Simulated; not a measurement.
## Ba₂LaReO₆, space group Fm-3m: a conversion between chain and input file, step by step

With the program through its Python package.

Interactive session:
```pycon
>>> from pathlib import Path
>>> import dft as az
>>> CUTOFF_EV = 450
>>> FUNCTIONAL = "pbe"
>>> OCCUPATIONS = "fermi_dirac"
>>> SIGMA = 0.1
>>> KSPACING = 0.32
>>> system = (
...     az.Lattice.of([0.0, 4.2735, 4.2735], [4.2735, 0.0, 4.2735], [4.2735, 4.2735, 0.0])
...     .atom("Ba", [0.25, 0.25, 0.25])
...     .atom("Ba", [0.75, 0.75, 0.75])
...     .atom("La", [0.5, 0.5, 0.5])
...     .atom("Re", [0.0, 0.0, 0.0])
...     .atom("O", [0.75, 0.25, 0.25])
...     .atom("O", [0.25, 0.75, 0.25])
...     .atom("O", [0.25, 0.75, 0.75])
...     .atom("O", [0.75, 0.25, 0.75])
...     .atom("O", [0.25, 0.25, 0.75])
...     .atom("O", [0.75, 0.75, 0.25])
... )
>>> job = system.calculation()
>>> job = job.basis(CUTOFF_EV)
>>> job = job.functional(FUNCTIONAL).occupations(OCCUPATIONS, width=SIGMA)
>>> job = job.kpoints(spacing=KSPACING)
>>> job = job.density_of_states(projected=True, energy_step=0.02)
>>> Path("written.yaml").write_text(job.to_yaml())
804
>>> back = az.Calculation.from_yaml("written.yaml")
>>> print(back.to_python())
(
    az.Lattice.of(((0.0, 4.2735, 4.2735), (4.2735, 0.0, 4.2735), (4.2735, 4.2735, 0.0)))
    .atom("Ba", (0.25, 0.25, 0.25))
    .atom("Ba", (0.75, 0.75, 0.75))
    .atom("La", (0.5, 0.5, 0.5))
    .atom("Re", (0.0, 0.0, 0.0))
    .atom("O", (0.75, 0.25, 0.25))
    .atom("O", (0.25, 0.75, 0.25))
    .atom("O", (0.25, 0.75, 0.75))
    .atom("O", (0.75, 0.25, 0.75))
    .atom("O", (0.25, 0.25, 0.75))
    .atom("O", (0.75, 0.75, 0.25))
    .calculation()
    .basis(cutoff=450.0)
    .kpoints(spacing=0.32)
    .functional("pbe")
    .occupations(method="fermi_dirac", width=0.1)
    .density_of_states(energy_step=0.02, projected=True)
)
>>> print("same input:", back.to_yaml() == job.to_yaml())
same input: True
```

`written.yaml`, as written:
```yaml
crystal:
  lattice:
    - [0.0, 4.2735, 4.2735]
    - [4.2735, 0.0, 4.2735]
    - [4.2735, 4.2735, 0.0]
  atoms:
    - { symbol: Ba, position: [0.25, 0.25, 0.25] }
    - { symbol: Ba, position: [0.75, 0.75, 0.75] }
    - { symbol: La, position: [0.5, 0.5, 0.5] }
    - { symbol: Re, position: [0.0, 0.0, 0.0] }
    - { symbol: O, position: [0.75, 0.25, 0.25] }
    - { symbol: O, position: [0.25, 0.75, 0.25] }
    - { symbol: O, position: [0.25, 0.75, 0.75] }
    - { symbol: O, position: [0.75, 0.25, 0.75] }
    - { symbol: O, position: [0.25, 0.25, 0.75] }
    - { symbol: O, position: [0.75, 0.75, 0.25] }
basis:
  ecutwfc: 450.0
kpoints:
  mp_grid:
    kspacing: 0.32
hamiltonian:
  xc: pbe
scf:
  occupations:
    method: fermi_dirac
    width: 0.1
output:
  dos:
    de: 0.02
    projected: true
```

The input is only written out: it wasn't run, and its settings aren't tested.

The run behind this (10 atoms in its input) took 0.4 s (wall time) on one thread of Intel Xeon 6975P-C (Granite Rapids). The host was shared with other jobs. The program was a development build.
